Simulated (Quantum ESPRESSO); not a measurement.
CaH2O2 (Portlandite):

```
Ca O H
1.0
     3.58900    0.00000    0.00000
    -1.79450    3.10817    0.00000
     0.00000    0.00000    4.91100
Ca O H
1 2 2
Direct
  0.00000 0.00000 0.00000
  0.66667 0.33333 0.23410
  0.33333 0.66667 0.76590
  0.66667 0.33333 0.42850
  0.33333 0.66667 0.57150
```

Base run:

| Item | Value |
| --- | --- |
| Program | Quantum ESPRESSO 7.5 |
| Functional | LDA |
| Potentials or basis | GBRV 1.5 LDA |
| Cutoff | 612 eV |
| Density cutoff | 4898 eV |
| k mesh | 9 × 9 × 6 |
| Occupations | fermi-dirac, width 0.05 eV |
| Spin | no spin polarisation |

Its results: band gap on the k mesh 3.98 eV, direct; pressure -1.4 GPa; largest force 1.978 eV/Å.

Q: The run is repeated on the same cell with these changes: functional from LDA to PBEsol; potentials or basis from GBRV 1.5 LDA to GBRV 1.5 PBEsol. What comes out?

A: Band gap on the k mesh 4.12 eV, direct; pressure 1.4 GPa; largest force 1.717 eV/Å.

Caveats: forces of over 1 eV/Å show positions far from the minimum, so gaps and moduli don't describe the material at rest.

Wall times with 5 atoms in the input: PBEsol band structure, 38 s; LDA band structure, 38 s. They ran on 2 MPI ranks of Intel Xeon Platinum 8259CL (Skylake/Cascade Lake). This isn't a like-for-like benchmark. The hosts were shared with other jobs, which can slow a run.
